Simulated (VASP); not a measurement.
The system is Zn3CdS4.

```
Zn Cd S
1.0
     5.51101    0.00000    0.00000
     0.00000    5.51101    0.00000
     0.00000    0.00000    5.51101
Zn Cd S
3 1 4
Direct
  0.00000 0.50000 0.50000
  0.50000 0.00000 0.50000
  0.50000 0.50000 0.00000
  0.00000 0.00000 0.00000
  0.26268 0.26268 0.26268
  0.73732 0.73732 0.26268
  0.26268 0.73732 0.73732
  0.73732 0.26268 0.73732
```

The cell comes from a database or a generator and needn't be the stable form of this composition.

```yaml
Program: VASP 6.6.1
Task: relaxation of cell and atoms
Functional: PBE
Potentials_or_basis: VASP PAW PBE potentials, release 64 (Zn, Cd, S)
Cutoff: 600 eV
k_mesh: 6 × 6 × 6
Occupations: gaussian, width 0.02 eV
Spin: no spin polarisation
```

At the start: pressure 2.2 GPa; volume 20.92 Å³/atom.

Task: How do energy, volume and symmetry change on relaxing?

Result: Over 9 steps the energy falls by 4.4 meV/atom and the volume is 21.60 Å³/atom (+3.3 %); space group P-43m (No. 215, to 0.05 Å).

The path:
| step | energy change (eV) | largest force (eV/Å) | pressure (GPa) | volume (Å³) |
| --- | --- | --- | --- | --- |
| 1 | 0.0000 | 0.0112 | 2.23 | 167.38 |
| 2 | -0.0315 | 0.0327 | -0.69 | 174.54 |
| 3 | -0.0353 | 0.0275 | -0.05 | 172.66 |
| 4 | -0.0353 | 0.0270 | 0.06 | 172.54 |
| 5 | -0.0354 | 0.0124 | 0.03 | 172.55 |
| 6 | -0.0354 | 0.0066 | 0.05 | 172.55 |
| 7 | -0.0354 | 0.0075 | 0.03 | 172.56 |
| 8 | -0.0354 | 0.0013 | 0.09 | 172.56 |
| 9 | -0.0355 | 0.0020 | 0.00 | 172.83 |

Final structure:
```
Zn Cd S
1.0
     5.57019    0.00000    0.00000
     0.00000    5.57019    0.00000
     0.00000    0.00000    5.57019
Zn Cd S
3 1 4
Direct
  0.00000 0.50000 0.50000
  0.50000 0.00000 0.50000
  0.50000 0.50000 0.00000
  0.00000 0.00000 0.00000
  0.26235 0.26235 0.26235
  0.73765 0.73765 0.26235
  0.26235 0.73765 0.73765
  0.73765 0.26235 0.73765
```

The PBE cell relaxation behind this (8 atoms in its input) took 6.4 min of wall time on one MPI rank of Intel Xeon 6975P-C (Granite Rapids). Command: `mpirun -np 1 vasp_std > vasp.out`. The host was shared, so the time is rough.
